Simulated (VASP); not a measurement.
Crystal: YSb.

```xyz
2
Lattice="0.0000 3.0950 3.0950 3.0950 0.0000 3.0950 3.0950 3.0950 0.0000" Properties=species:S:1:pos:R:3 pbc="T T T"
Sb    0.0000    0.0000    0.0000
Y     3.0950    3.0950    3.0950
```

Base run:

| Quantity | Value |
| --- | --- |
| Program | VASP 6.6.1 |
| Functional | SCAN |
| Potentials or basis | VASP PAW PBE potentials, release 64 (Sb, Y_sv) |
| Cutoff | 520 eV |
| k mesh | 8 × 8 × 8 |
| Occupations | fermi-dirac, width 0.05 eV |
| Spin | no spin polarisation |

Its results: pressure 0.0 GPa.

Question: The run is repeated on the same cell with these changes: functional from SCAN to r2SCAN. What comes out?

Answer: Pressure 0.7 GPa.

Caveats: the PAW data sets were made with another functional, which shifts forces and pressure a little.

Time and hardware: of two timed runs behind this (inputs of 2 atoms), the shorter took 4.3 min of wall time and the longer 5.4 min, on one MPI rank of Intel Xeon 6975P-C (Granite Rapids). The hosts were shared, so the times are rough.
